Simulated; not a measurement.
# AlP (P6_3mc): reference runs

Aim: a first look at AlP with PBE, on the cell as given and on a disturbed one, and energy against volume gives the equilibrium volume and stiffness.

All numbers are computed with an electronic-structure code; they aren't measurements. Logs are shortened: lines on timing, memory, paths and dates and some standing lists are left out, and cuts for length are marked.

## Step 1: The structure

It takes space group P6_3mc (No. 186, hexagonal). Conventional cell: a = 3.863 Å, b = 3.863 Å, c = 6.341 Å, α = 90.00°, β = 90.00°, γ = 120.00°. P (site symmetry 3m) has 4 Al at 2.37 to 2.38 Å as nearest neighbours. Al (site symmetry 3m) is surrounded by 4 P at 2.37 to 2.38 Å.

Measurements of this composition are mostly on another form, of space group No. 216.

## Step 2: Single point, PBE

The input, input.yaml:

```yaml
crystal:
  lattice:
    - [3.8634827889, 0.0, 0.0]
    - [-1.9317413945, 3.3458742423, 0.0]
    - [0.0, 0.0, 6.34144315]
  atoms:
    - { symbol: P, position: [0.6666666667, 0.3333333333, 0.874931] }
    - { symbol: P, position: [0.3333333333, 0.6666666667, 0.374931] }
    - { symbol: Al, position: [0.6666666667, 0.3333333333, 0.500069] }
    - { symbol: Al, position: [0.3333333333, 0.6666666667, 6.9e-05] }
hamiltonian:
  xc: pbe
  pseudopotentials: { kind: paw }
kpoints:
  mp_grid: { grid: [8, 8, 4] }
scf:
  occupations: { method: fermi_dirac, width: 0.05 }
output:
  forces: true
  stress: true
  eigenvalues: true
```

Potentials or basis: built-in PAW.

On the command line:

```
> dft run input.yaml --threads 2 --pin off --max-ram 5120MiB --backend cpu --events-out ev --progress --plain --runs-dir out
```

Output:

```text
Warning: RAYON_NUM_THREADS=2 ignored (pool sized by the plan → 2); use --threads N
Engine: dft, x86_64-unknown-linux-gnu
Pseudopotentials: kind: paw
Pseudopotential: P, paw, valence charge 5, recommended cutoff 420 eV (normal), P.paw
Pseudopotential: Al, paw, valence charge 3, recommended cutoff 420 eV (normal), Al.paw
Functional definition: PBE
  parameter kappa = 0.804
  parameter beta = 0.06672455060314922
  exchange = pbe_x(kappa = kappa, mu = beta*pi^2/3)
  correlation = pbe_c(beta = beta)
Crystal: 4 atoms, lattice volume = 81.974 Å³
Basis set: ecut = 420 eV, 1617 PW (Γ), exchange–correlation on 54×54×90 points (8 copies of the dense FFT grid, shifted against one another)
Bands: 12, of which v1, the nominal top of the filled ones, is band 8 counted from 1 (7 counted from 0)
Symmetry: 12 space group operations
Space group: P63mc (ITA 186), of the structure as read, at distance tolerance 4.3e-5 Å
k-points: 30 of 256 (time reversal used)
Non-local potential: P, projectors of the file, l = 0: 2, l = 1: 2, l = 2: 2
Non-local potential: Al, projectors of the file, l = 0: 2, l = 1: 2, l = 2: 1
PAW form: soft (Blöchl's): semilocal exchange-correlation on the pseudo side does not see the compensation charge
PAW one-centre angular grid: P, 110 points (default); XC on 64 Gauss nodes
PAW one-centre angular grid: Al, 110 points (default); XC on 64 Gauss nodes
Initial density: superposition of atomic densities (neutral atoms: chi_scale 0, normalization atom), corrected by the library's trained network
Initial wavefunctions: pseudopotential atomic-orbital guess
Functional: x = pbe(κ = 0.804, μ = 0.2195149727645171), c = pbe(β = 0.06672455060314922)
SCF iter   1: F=—  HF=-2588.864546 eV  |F-HF|=—  |Δ(HF+E_count)|=         —  Δρ=1.15e-3  dr2=1.70e-3  ethr=1.77e-3  ⟨swp⟩=7.2  Hψ=2905  notcnv=0
preconditioner: auto → none  [insulator: Δε(μ)=1.931 eV  Ē_g=8.454 eV  σ=0.050 eV  W_gap=1.00  n_scr=10 (ndim 8)  ℏωp=16.4 eV  f_vac=0.000  D(μ)=0.00/eV (n_scr^D=0)  ε∞_Penn≈4.8]
SCF iter   2: F=—  HF=-2588.864145 eV  |F-HF|=—  |Δ(HF+E_count)|=   4.01e-4  Δρ=3.60e-4  dr2=6.49e-5  ethr=1.06e-5  ⟨swp⟩=2.8  Hψ=904  notcnv=0
SCF iter   3: F=—  HF=-2588.864187 eV  |F-HF|=—  |Δ(HF+E_count)|=   4.21e-5  Δρ=1.67e-4  dr2=1.41e-5  ethr=4.06e-7  ⟨swp⟩=2.6  Hψ=601  notcnv=0
iter 4 did not close the SCF: its close was put off for the readings that it lacked (scf_convergence_deferred on its scf_iter line)
SCF iter   4: F=-2588.864220 eV  HF=-2588.864220 eV  |F-HF|=1.15e-7  |Δ(HF+E_count)|=   3.22e-5  Δρ=1.26e-5  dr2=9.91e-8  ethr=8.83e-8  ⟨swp⟩=2.0  Hψ=581  notcnv=0
iter 5 did not close the SCF: its close was put off for the readings that it lacked (scf_convergence_deferred on its scf_iter line)
SCF iter   5: F=-2588.864220 eV  HF=-2588.864220 eV  |F-HF|=1.03e-8  |Δ(HF+E_count)|=   1.38e-7  Δρ=3.46e-6  dr2=6.41e-9  ethr=6.19e-10  ⟨swp⟩=2.1  Hψ=618  notcnv=0
SCF iter   6: F=-2588.864220 eV  HF=-2588.864220 eV  |F-HF|=1.86e-10  |Δ(HF+E_count)|=   1.20e-8  Δρ=3.70e-7  dr2=7.58e-11  ethr=4.01e-11  ⟨swp⟩=3.8  Hψ=1841  notcnv=0
SCF 1 converged in 6 iterations: F = -2588.864220 eV  dr2 = 7.58e-11
SCF converged after 6 iterations
Free energy (F): -2588.864220 eV
Harris-Foulkes:  -2588.864220 eV  (|F-HF|=1.86e-10)
Internal energy: -2588.864220 eV  (E = F + TS)
E sigma→0 (E₀):  -2588.864220 eV
Fermi energy:    6.045177 eV
--- Per-component energies (eV) ---
  E_band       = 8.849115
  E_kinetic    = 187.473461
  E_local      = -166.691625  (includes V_loc(G=0)·N_el)
  E_nonlocal   = 89.183224
  E_hartree    = 50.836393
  E_xc         = -203.047614
  E_vxc        = -180.083453  (∫ρ·V_xc dr)
  E_paw        = -2073.796669  (= ΣΔE_a)
  E_vpaw       = -22.705281  (= ΣTr[D̂ρ^β])
  E_aug_tail   = 0.000002  (compensation charges beyond the density's cutoff)
  E_ewald      = -472.821392
  E_smearing   = -0.000000  (= −TS)
  E_closure    = 0.000000  (closes the sum)
  Σ components = -2588.864220   (vs F -2588.864220, Δ=0.00e0)
--- Forces (eV/Å), atoms counted from 1 ---
  atom   1  P      0.00000000     0.00000000    -0.00104155
  atom   2  P      0.00000000    -0.00000000    -0.00104155
  atom   3  Al    -0.00000000    -0.00000000     0.00103741
  atom   4  Al     0.00000000     0.00000000     0.00103741
  max |Σ_I F_I| component: 8.29e-6 eV/Å
--- Stress (GPa, compression-positive) ---
        1.621609      -0.000000       0.000000
       -0.000000       1.621609       0.000000
        0.000000      -0.000000       1.629746
  P = ⅓ Tr σ = 1.6243 GPa (16.243 kbar)
--- Band table (eV; the first three rows and the last of 30) ---
  k-point 0: bands = ["-6.4948", "-4.8309", "-0.5280", "4.1514", "4.1514", "4.9641", "5.0770", "5.0770", "7.4890", "8.3459", "9.3197", "9.3197"]
  k-point 1: bands = ["-6.3235", "-5.1958", "0.1754", "3.7382", "4.2660", "4.2660", "4.9156", "4.9156", "7.7046", "8.9953", "9.4275", "9.4275"]
  k-point 2: bands = ["-5.8418", "-5.8418", "1.8010", "1.8010", "4.5680", "4.5680", "4.5680", "4.5680", "8.3096", "8.3096", "9.8303", "9.8303"]
  k-point 29: bands = ["-4.3480", "-4.3480", "-0.1906", "-0.1906", "1.8360", "1.8360", "3.8112", "3.8112", "8.1289", "8.1289", "9.8984", "9.8984"]
```

Wall time 2.8 s (2 threads of Intel Xeon at 2.70GHz, shared host); peak memory 0.37 GiB.

Results:

```
Free energy            : -2588.8642 eV
Pressure               : 1.6 GPa
Band gap on the k mesh : 1.95 eV, indirect (least direct gap 2.41 eV)
```

Levels at points of the mesh, in eV from the valence-band top:
| k point | band 5 | band 6 | band 7 | band 8 | band 9 | band 10 | band 11 | band 12 |
| --- | --- | --- | --- | --- | --- | --- | --- | --- |
| (0.00, 0.00, 0.00) | -0.93 | -0.11 | 0.00 | 0.00 | 2.41 | 3.27 | 4.24 | 4.24 |
| (0.00, 0.00, -0.50) | -0.51 | -0.51 | -0.51 | -0.51 | 3.23 | 3.23 | 4.75 | 4.75 |
| (0.00, -0.50, 0.00) | -3.50 | -2.18 | -2.03 | -0.85 | 1.95 | 3.38 | 4.00 | 4.73 |
| (0.00, -0.50, -0.50) | -1.65 | -1.65 | -1.63 | -1.63 | 2.32 | 2.32 | 3.28 | 3.28 |

A k mesh can miss the band edges.

## Step 3: Single point, PBE (atoms moved at random, drawn with an rms of 0.05 Å)

The input, input.yaml:

```yaml
crystal:
  lattice:
    - [3.8634827889, 0.0, 0.0]
    - [-1.9317413945, 3.3458742423, 0.0]
    - [0.0, 0.0, 6.34144315]
  atoms:
    - { symbol: P, position: [0.651015, 0.33324, 0.873127] }
    - { symbol: P, position: [0.330867, 0.673408, 0.378618] }
    - { symbol: Al, position: [0.666637, 0.339681, 0.496089] }
    - { symbol: Al, position: [0.321359, 0.657719, 0.006877] }
hamiltonian:
  xc: pbe
  pseudopotentials: { kind: paw }
kpoints:
  mp_grid: { grid: [8, 8, 4] }
scf:
  occupations: { method: fermi_dirac, width: 0.05 }
output:
  forces: true
  stress: true
  eigenvalues: true
  write_density: true
  write_potential: true
  elf: true
  volumetric_format: npy
```

Potentials or basis: built-in PAW.

On the command line:

```
> dft run input.yaml --threads 2 --pin off --max-ram 5120MiB --backend cpu --events-out ev --progress --plain --runs-dir out
```

Output:

```text
Warning: RAYON_NUM_THREADS=2 ignored (pool sized by the plan → 2); use --threads N
[... 9 set-up lines as earlier in the session ...]
Crystal: 4 atoms, lattice volume = 81.974 Å³
Basis set: ecut = 420 eV, 1617 PW (Γ), exchange–correlation on 54×54×90 points (8 copies of the dense FFT grid, shifted against one another)
Bands: 12, of which v1, the nominal top of the filled ones, is band 8 counted from 1 (7 counted from 0)
Symmetry: 1 space group operations
Space group: P1 (ITA 1), of the structure as read, at distance tolerance 4.3e-5 Å
k-points: 132 of 256 (time reversal used)
[... 24 lines left out ...]
  E_band       = 8.848850
  E_kinetic    = 187.472067
  E_local      = -166.689324  (includes V_loc(G=0)·N_el)
  E_nonlocal   = 89.190594
  E_hartree    = 50.827822
  E_xc         = -203.040050
  E_vxc        = -180.073451  (∫ρ·V_xc dr)
  E_paw        = -2073.797844  (= ΣΔE_a)
  E_vpaw       = -22.706381  (= ΣTr[D̂ρ^β])
  E_aug_tail   = 0.000002  (compensation charges beyond the density's cutoff)
  E_ewald      = -472.798811
  E_smearing   = -0.000000  (= −TS)
  E_closure    = -0.000000  (closes the sum)
  Σ components = -2588.835545   (vs F -2588.835545, Δ=0.00e0)
--- Forces (eV/Å), atoms counted from 1 ---
  atom   1  P      0.32188338    -0.24433561     0.20077287
  atom   2  P      0.09773530    -0.04333996    -0.13435696
  atom   3  Al    -0.13083973     0.00658572     0.40598153
  atom   4  Al    -0.28877966     0.28108947    -0.47246563
  max |Σ_I F_I| component: 6.82e-5 eV/Å
--- Stress (GPa, compression-positive) ---
        1.910130      -0.325159      -0.453514
       -0.325161       1.386722       0.327913
       -0.453509       0.327924       1.678866
  P = ⅓ Tr σ = 1.6586 GPa (16.586 kbar)
--- Band table (eV; the first three rows and the last of 132) ---
  k-point 0: bands = ["-6.5115", "-4.8130", "-0.5382", "4.0952", "4.1312", "4.9426", "5.0778", "5.1814", "7.4764", "8.3464", "9.2667", "9.3513"]
  k-point 1: bands = ["-6.3463", "-5.1729", "0.1658", "3.7305", "4.2015", "4.2253", "4.9137", "5.0399", "7.6893", "9.0102", "9.3785", "9.4402"]
  k-point 2: bands = ["-5.9982", "-5.6860", "1.7218", "1.8652", "4.3551", "4.4029", "4.6735", "4.8571", "8.1604", "8.4623", "9.6770", "9.7146"]
  k-point 131: bands = ["-4.6845", "-4.3520", "-0.5050", "-0.3186", "3.2515", "3.3905", "3.4891", "3.6960", "7.3238", "7.4050", "8.2713", "8.4901"]
```

rho_z.tsv:

```text
# z_ang	rho[e/angstrom^3]
# format = dft-planar-average/11
# lattice	3.863482789	0.000000000	0.000000000
# lattice	-1.931741394	3.345874242	0.000000000
# lattice	0.000000000	0.000000000	6.341443150
# sites	4
# site	15	1.871451746	1.114979133	5.536885233
# site	15	-0.022551149	2.253138482	2.400984523
# site	13	1.919364727	1.136529908	3.145920191
# site	13	-0.028978053	2.200645061	0.043610105
0.000000	2.222566e-1
0.140921	1.815501e-1
0.281842	1.471883e-1
0.422763	1.220658e-1
0.563684	1.065733e-1
0.704605	9.902686e-2
[... 37 lines left out ...]
6.059601	2.949799e-1
6.200522	2.630571e-1
```

v_z.tsv:

```text
# z_ang	v_es[eV]	v_tot[eV]
# format = dft-planar-average/11
# xc	pbe
# density_cutoff_ev	1680
# datasets	P=:simpson_from_first_knot:soft	Al=:simpson_from_first_knot:soft
# lattice	3.863482789	0.000000000	0.000000000
# lattice	-1.931741394	3.345874242	0.000000000
# lattice	0.000000000	0.000000000	6.341443150
# sites	4
# site	15	1.871451746	1.114979133	5.536885233
# site	15	-0.022551149	2.253138482	2.400984523
# site	13	1.919364727	1.136529908	3.145920191
# site	13	-0.028978053	2.200645061	0.043610105
0.000000	1.221786e0	-9.320256e0
0.140921	2.038501e0	-7.970938e0
0.281842	2.583116e0	-6.744726e0
0.422763	3.091851e0	-5.471998e0
0.563684	3.763611e0	-4.048740e0
0.704605	4.730374e0	-2.589185e0
[... 37 lines left out ...]
6.059601	-1.751184e0	-1.279872e1
6.200522	-8.564851e-2	-1.097713e1
```

Run time: 8.6 s. Hardware: 2 threads of Intel Xeon at 2.70GHz, shared host; peak memory 0.48 GiB.

What came out:

```
Free energy            : -2588.8355 eV
Pressure               : 1.7 GPa
Largest force          : 0.621 eV/Å
Band gap on the k mesh : 1.81 eV, indirect (least direct gap 2.29 eV)
```

Forces on the atoms (eV/Å):
```
P    0.322 -0.244  0.201
P    0.098 -0.043 -0.134
Al  -0.131  0.007  0.406
Al  -0.289  0.281 -0.472
```

Stress tensor (GPa, compression positive):
```
 1.91 -0.33 -0.45
-0.33  1.39  0.33
-0.45  0.33  1.68
```

Levels at points of the mesh, in eV from the valence-band top:
```csv
k point,band 4,band 5,band 6,band 7,band 8,band 9,band 10,band 11,band 12
"(0.00, 0.00, 0.00)",-1.09,-1.05,-0.24,-0.10,0.00,2.29,3.16,4.09,4.17
"(0.00, 0.00, -0.50)",-3.32,-0.83,-0.78,-0.51,-0.32,2.98,3.28,4.50,4.53
"(0.00, -0.50, 0.00)",-4.54,-3.62,-2.32,-2.14,-0.95,1.81,3.29,3.90,4.61
"(0.00, -0.50, -0.50)",-5.39,-1.92,-1.80,-1.70,-1.56,2.17,2.21,3.14,3.21
"(-0.50, 0.00, 0.00)",-4.54,-3.63,-2.30,-2.10,-0.92,1.84,3.22,3.84,4.61
"(-0.50, 0.00, -0.50)",-5.41,-1.91,-1.83,-1.73,-1.54,2.20,2.24,3.15,3.24
"(-0.50, -0.50, 0.00)",-4.63,-3.60,-2.30,-2.18,-0.89,1.84,3.33,3.94,4.61
"(-0.50, -0.50, -0.50)",-5.50,-1.93,-1.79,-1.69,-1.49,2.14,2.22,3.09,3.31
```

A k mesh can miss the band edges.

## Step 4: Single point, PBE, 19.26 Å³/atom (volume scaled by 0.94)

The input, input.yaml:

```yaml
crystal:
  lattice:
    - [3.7846140713, 0.0, 0.0]
    - [-1.8923070357, 3.2775719293, 0.0]
    - [0.0, 0.0, 6.2119896189]
  atoms:
    - { symbol: P, position: [0.6666666667, 0.3333333333, 0.874931] }
    - { symbol: P, position: [0.3333333333, 0.6666666667, 0.374931] }
    - { symbol: Al, position: [0.6666666667, 0.3333333333, 0.500069] }
    - { symbol: Al, position: [0.3333333333, 0.6666666667, 6.9e-05] }
hamiltonian:
  xc: pbe
  pseudopotentials: { kind: paw }
kpoints:
  mp_grid: { grid: [8, 8, 4] }
scf:
  occupations: { method: fermi_dirac, width: 0.05 }
output:
  forces: true
  stress: true
  eigenvalues: true
  write_density: true
  write_potential: true
  elf: true
  volumetric_format: npy
```

On the command line:

```
> dft run input.yaml --threads 2 --pin off --max-ram 5120MiB --backend cpu --events-out ev --progress --plain --runs-dir out
```

Wall time 2.5 s (2 threads of Intel Xeon at 2.70GHz, shared host); peak memory 0.38 GiB.

It converged, with:

```
Free energy            : -2588.7231 eV
Pressure               : 7.9 GPa
Largest force          : 0.012 eV/Å
Band gap on the k mesh : 1.88 eV, indirect (least direct gap 2.61 eV)
```

## Step 5: Single point, PBE, 19.67 Å³/atom (volume scaled by 0.96)

input.yaml: that of step 4 with these lines changed.

```diff
@@ -2,5 +2,5 @@
   lattice:
-    - [3.7846140713, 0.0, 0.0]
-    - [-1.8923070357, 3.2775719293, 0.0]
-    - [0.0, 0.0, 6.2119896189]
+    - [3.8112671612, 0.0, 0.0]
+    - [-1.9056335806, 3.3006541822, 0.0]
+    - [0.0, 0.0, 6.2557374661]
   atoms:
@@ -21,5 +21 @@
   eigenvalues: true
-  write_density: true
-  write_potential: true
-  elf: true
-  volumetric_format: npy
```

On the command line:

```
> dft run input.yaml --threads 2 --pin off --max-ram 5120MiB --backend cpu --events-out ev --progress --plain --runs-dir out
```

Wall time 2.6 s (2 threads of Intel Xeon at 2.70GHz, shared host); peak memory 0.37 GiB.

The run converged. Its results:

```
Free energy            : -2588.7918 eV
Pressure               : 5.6 GPa
Largest force          : 0.008 eV/Å
Band gap on the k mesh : 1.90 eV, indirect (least direct gap 2.54 eV)
```

## Step 6: Single point, PBE, 20.08 Å³/atom (volume scaled by 0.98)

input.yaml: that of step 5 with these lines changed.

```diff
@@ -2,5 +2,5 @@
   lattice:
-    - [3.8112671612, 0.0, 0.0]
-    - [-1.9056335806, 3.3006541822, 0.0]
-    - [0.0, 0.0, 6.2557374661]
+    - [3.8375525929, 0.0, 0.0]
+    - [-1.9187762965, 3.3234180339, 0.0]
+    - [0.0, 0.0, 6.2988818465]
   atoms:
@@ -21 +21,5 @@
   eigenvalues: true
+  write_density: true
+  write_potential: true
+  elf: true
+  volumetric_format: npy
```

Potentials or basis: built-in PAW.

On the command line:

```
> dft run input.yaml --threads 2 --pin off --max-ram 5120MiB --backend cpu --events-out ev --progress --plain --runs-dir out
```

Wall time 2.2 s (2 threads of Intel Xeon at 2.70GHz, shared host); peak memory 0.38 GiB.

It converged, with:

```
Free energy            : -2588.8381 eV
Pressure               : 3.5 GPa
Largest force          : 0.005 eV/Å
Band gap on the k mesh : 1.93 eV, indirect (least direct gap 2.48 eV)
```

## Step 7: Single point, PBE, 20.49 Å³/atom

input.yaml: that of step 6 with these lines changed.

```diff
@@ -2,5 +2,5 @@
   lattice:
-    - [3.8375525929, 0.0, 0.0]
-    - [-1.9187762965, 3.3234180339, 0.0]
-    - [0.0, 0.0, 6.2988818465]
+    - [3.8634827889, 0.0, 0.0]
+    - [-1.9317413945, 3.3458742423, 0.0]
+    - [0.0, 0.0, 6.34144315]
   atoms:
@@ -21,5 +21 @@
   eigenvalues: true
-  write_density: true
-  write_potential: true
-  elf: true
-  volumetric_format: npy
```

On the command line:

```
> dft run input.yaml --threads 2 --pin off --max-ram 5120MiB --backend cpu --events-out ev --progress --plain --runs-dir out
```

It took 1.9 s on 2 threads of Intel Xeon at 2.70GHz, shared host; peak memory 0.38 GiB.

Results (log left out):

| Item | Value |
| --- | --- |
| Free energy | -2588.8642 eV |
| Pressure | 1.6 GPa |
| Band gap on the k mesh | 1.95 eV, indirect (least direct gap 2.41 eV) |

## Step 8: Single point, PBE, 20.90 Å³/atom (volume scaled by 1.02)

input.yaml: that of step 7 with these lines changed.

```diff
@@ -2,5 +2,5 @@
   lattice:
-    - [3.8634827889, 0.0, 0.0]
-    - [-1.9317413945, 3.3458742423, 0.0]
-    - [0.0, 0.0, 6.34144315]
+    - [3.8890695133, 0.0, 0.0]
+    - [-1.9445347567, 3.3680329956, 0.0]
+    - [0.0, 0.0, 6.3834406862]
   atoms:
```

On the command line:

```
> dft run input.yaml --threads 2 --pin off --max-ram 5120MiB --backend cpu --events-out ev --progress --plain --runs-dir out
```

Run time: 2 s. Hardware: 2 threads of Intel Xeon at 2.70GHz, shared host; peak memory 0.38 GiB.

The run converged. Its results:

| Item | Value |
| --- | --- |
| Free energy | -2588.8720 eV |
| Pressure | -0.1 GPa |
| Band gap on the k mesh | 1.96 eV, indirect (least direct gap 2.35 eV) |

## Step 9: Single point, PBE, 21.31 Å³/atom (volume scaled by 1.04)

input.yaml: that of step 8 with these lines changed.

```diff
@@ -2,5 +2,5 @@
   lattice:
-    - [3.8890695133, 0.0, 0.0]
-    - [-1.9445347567, 3.3680329956, 0.0]
-    - [0.0, 0.0, 6.3834406862]
+    - [3.9143239191, 0.0, 0.0]
+    - [-1.9571619596, 3.3899039526, 0.0]
+    - [0.0, 0.0, 6.4248927612]
   atoms:
```

Potentials or basis: built-in PAW.

On the command line:

```
> dft run input.yaml --threads 2 --pin off --max-ram 5120MiB --backend cpu --events-out ev --progress --plain --runs-dir out
```

It took 2.2 s on 2 threads of Intel Xeon at 2.70GHz, shared host; peak memory 0.38 GiB.

Results (log left out):

```yaml
Free_energy: -2588.8633 eV
Pressure: -1.6 GPa
Largest_force: 0.006 eV/Å
Band_gap_on_the_k_mesh: 1.98 eV, indirect (least direct gap 2.29 eV)
```

[end of part 1 of 2]
